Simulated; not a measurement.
**Ga$_{2}$Se$_{3}$: a faulty run and its cure**

Someone meant to compute Ga$_{2}$Se$_{3}$ with PBE, plane waves and PAW and wrote this input.

```yaml
crystal:
  lattice:
    - [3.33, -5.825, 0.0]
    - [3.33, 5.825, 0.0]
    - [-2.07131, 0.0, 6.32971]
  atoms:
    - { symbol: Ga, position: [0.2150571316, 0.7380127957, 0.9573833383] }
    - { symbol: Ga, position: [0.7544055547, 0.2452989297, 0.5291849233] }
    - { symbol: Ga, position: [0.5947212176, 0.4514196154, 0.0088102482] }
    - { symbol: Ga, position: [0.4436402378, 0.5946034675, 0.5262601912] }
    - { symbol: Se, position: [0.62386117, 0.0782925133, 0.0912623028] }
    - { symbol: Se, position: [0.0726671384, 0.6259813038, 0.6104888247] }
    - { symbol: Se, position: [0.2617609133, 0.4114012828, 0.1095743332] }
    - { symbol: Se, position: [0.411537509, 0.2658854354, 0.6109594153] }
    - { symbol: Se, position: [0.950134047, 0.7982151893, 0.1302020216] }
    - { symbol: Se, position: [0.7815860886, 0.9250729922, 0.6213787208] }
basis:
  ecutwfc: 420
kpoints:
  mp_grid: { grid: [4, 4, 4] }
hamiltonian:
  xc: pbe
scf:
  occupations: { method: gaussian, width: 0.02 }
output:
  forces: true
  stress: true
  eigenvalues: true
relax:
  adjacent_minimum: "off"
  f_tol: 0.005
  max_steps: 1
  cell: { stress_tol: 0.05 }
```

Command:

```bash
dft run input.yaml --threads 2 --pin off --max-ram 5120MiB --backend cpu --events-out ev --progress --plain --runs-dir out
```

The program printed (HF is the Harris–Foulkes energy, dr2 the density residual in eV):

```text
Pseudopotential: Ga, paw, valence charge 13, recommended cutoff 420 eV (normal)
Pseudopotential: Se, paw, valence charge 16, recommended cutoff 420 eV (normal)
Crystal: 10 atoms, lattice volume = 245.558 Å³
Basis set: ecut = 420 eV, 4803 PW (Γ), exchange–correlation on 90×90×90 points (8 copies of the dense FFT grid, shifted against one another)
Bands: 89, of which v1, the nominal top of the filled ones, is band 74 counted from 1 (73 counted from 0)
Symmetry: 1 space group operations
Space group: P1 (ITA 1), of the structure as read, at distance tolerance 6.3e-5 Å
k-points: 36 of 64 (time reversal used)
Initial density: superposition of atomic densities, corrected by the library's trained network
SCF iter   1: HF=-47950.426768 eV  Δρ=1.09e-3  dr2=3.37e-3
SCF iter   2: HF=-47950.426684 eV  Δρ=5.75e-4  dr2=7.68e-4
SCF iter   3: HF=-47950.427074 eV  Δρ=1.76e-4  dr2=9.59e-5
SCF iter   4: HF=-47950.427067 eV  Δρ=6.84e-5  dr2=1.26e-5
   ...
SCF iter   8: HF=-47950.427027 eV  Δρ=1.29e-6  dr2=5.44e-9
SCF iter   9: HF=-47950.427027 eV  Δρ=5.26e-7  dr2=7.90e-10
SCF iter  10: F=-47950.427027 eV  HF=-47950.427027 eV  Δρ=1.91e-7  dr2=9.40e-11
SCF 1 converged in 10 iterations: F = -47950.427027 eV  dr2 = 9.40e-11
relax step   1: F+E_penalty+E_count = -47950.42702720 eV  Δ(F+E_penalty+E_count) = +0.000e0 eV  max|allowed force component| = 3.519e0 eV/Å  Δτ_max = 0.0000 Å  P = +5.322 GPa  Ω = 245.558 Å³  (10 SCF iters, accepted)
Step failed. What follows is not a result of the run: it is the report of the last solve that finished, which converged after 10 SCF iterations.
Free energy (F): -47950.427027 eV
E sigma→0 (E₀):  -47950.427027 eV
Fermi energy:    7.624641 eV
--- Forces (eV/Å), atoms counted from 1 ---
  atom   1  Ga    -0.45207407    -0.41948507     3.45424272
  atom   2  Ga    -2.26359415    -0.25256689    -1.56963536
  atom   3  Ga    -1.30877215    -1.18608827    -0.50021961
  atom   4  Ga    -2.36411996     1.53962494    -2.32383219
  atom   5  Se     0.75848763     0.97393909     0.65531841
  atom   6  Se     2.03177009    -0.45805770    -2.43203573
  atom   7  Se    -0.29302740     1.13324555     0.42825679
  atom   8  Se    -0.97814791    -1.22588173     0.57872131
  atom   9  Se     1.35072815    -0.39358536     0.43164728
  atom  10  Se     3.51874939     0.28885461     1.27753737
--- Stress (GPa, compression-positive) ---
       10.954054      -0.042816       1.864328
       -0.042816       0.879680      -0.229420
        1.864328      -0.229420       4.130868
  P = ⅓ Tr σ = 5.3215 GPa (53.215 kbar)
```

**Question.** Name the fault and the cure.

**Answer.** The fault is a relaxation cut at too few steps. Forces or stress still stood over their tolerances at the last step allowed. The cure is more steps.

Mended input, as a difference:

```diff
 relax:
-  max_steps: 1
+  max_steps: 100
```

With the mended input the run converges and gives a pressure of 0.00 GPa, a largest force of 0.004 eV/Å, a gap on the mesh of 1.04 eV.

The mended run took 8.2 min on 2 threads of Intel(R) Xeon(R) Processor @ 2.50GHz (Skylake/Cascade Lake), on a shared host, peak memory 0.98 GiB.